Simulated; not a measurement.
## YSb: relaxation of the atoms with LDA+U

Crystal: YSb.

```
Sb Y
1.0
     0.00000    3.09500    3.09500
     3.09500    0.00000    3.09500
     3.09500    3.09500    0.00000
Sb Y
1 1
Direct
  0.99829 0.99848 0.00029
  0.49523 0.50001 0.50124
```

The cell isn't the ideal one: atoms moved at random, drawn with an rms of 0.02 Å.

| Quantity | Value |
| --- | --- |
| Program | unnamed code |
| Task | relaxation of the atoms |
| Functional | LDA |
| Potentials or basis | all-electron LAPW, scalar-relativistic |
| Basis error allowed | 0.001 eV/atom |
| k mesh | 6 × 6 × 6 |
| Occupations | fermi-dirac, width 0.05 eV |
| Spin | no spin polarisation |
| Hubbard terms | Y d U = 4 eV |
| Start of the occupations | auto |
| Double counting | fll |
| Hubbard projectors | ortho-atomic |

```
Energy gained by relaxing : 0.2 meV/atom
Ionic steps               : 3
Pressure after relaxing   : 1.6 GPa
Band gap on the k mesh    : 0.00 eV, indirect (least direct gap 1.31 eV)
```

Step by step:
| step | energy change (eV) | largest force (eV/Å) |
| --- | --- | --- |
| 1 | 0.0000 | 0.0553 |
| 2 | -0.0002 | 0.0363 |
| 3 | -0.0003 | 0.0001 |

Final structure:
```
CELL_PARAMETERS angstrom
0.00000 3.09500 3.09500
3.09500 0.00000 3.09500
3.09500 3.09500 0.00000
ATOMIC_POSITIONS crystal
Sb 0.99676 0.99924 0.00077
Y 0.49676 0.49924 0.50076
```

Levels at points of the mesh, in eV from the valence-band top:
```tsv
k point	band 22	band 23	band 24	band 25	band 26	band 27	band 28	band 29
(0.00, 0.00, 0.00)	-10.63	0.00	0.00	0.00	1.31	1.31	1.43	1.43
(0.00, 0.00, -0.50)	-9.14	-4.77	-2.22	-2.22	2.44	3.02	3.04	3.04
(0.00, -0.50, 0.00)	-9.14	-4.77	-2.22	-2.22	2.44	3.02	3.04	3.04
(0.00, -0.50, -0.50)	-9.19	-3.73	-1.53	-1.53	0.00	1.76	2.09	3.73
(-0.50, 0.00, 0.00)	-9.14	-4.77	-2.22	-2.22	2.44	3.02	3.04	3.04
(-0.50, 0.00, -0.50)	-9.19	-3.73	-1.53	-1.53	0.00	1.76	2.09	3.73
(-0.50, -0.50, 0.00)	-9.19	-3.73	-1.53	-1.53	0.00	1.76	2.09	3.73
(-0.50, -0.50, -0.50)	-9.14	-4.77	-2.22	-2.22	2.44	3.02	3.04	3.04
```

Wall time 2.4 min on 1 thread of Intel(R) Xeon(R) Platinum 8259CL CPU @ 2.50GHz (Skylake/Cascade Lake) (shared host), peak memory 0.7 GiB.

Caveat: U is the effective U less J, on atomic orbitals that reach past the spheres; spin-orbit coupling is left out, which moves the levels of the heavy elements; the U is typed as a test and isn't derived for this compound. A k mesh can miss the band edges.
